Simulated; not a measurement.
Runs of the program on ScAl. Symmetry: Pm-3m, No. 221, cubic system. The conventional cell has a = 3.370 Å, b = 3.370 Å, c = 3.370 Å, α = 90.00°, β = 90.00°, γ = 90.00°. Around Sc (site symmetry m-3m) lie 8 Al at 2.92 Å. Around Al (site symmetry m-3m) lie 8 Sc at 2.92 Å. The cell comes from a database or a generator and needn't be the stable form of this composition.

| level | pressure (GPa) | relaxed volume (Å³/atom) |
| --- | --- | --- |
| BLYP | 0.0 | (b) |
| RPBE | 0.0 | 19.83 |
| PBEsol | 0.0 | (a) |
| PBE | 0.0 | 19.29 |
| revPBE | 0.0 | 19.69 |

Alike in all rows: task relaxation of cell and atoms; potentials or basis all-electron LAPW, scalar-relativistic; no spin polarisation; cell relaxed; k mesh 8 × 8 × 8; smearing fermi-dirac 0.05 eV; basis error allowed 0.001 eV/atom.

Q: Fill in the values left out.

A: (a) 18.72; (b) 19.87.

Run times: 5 timed runs behind this (inputs of 2 atoms) took 9.6 to 13 s of wall time each (median 12 s), on one thread of Arm Neoverse V1. The hosts were shared, and the program was a development build.
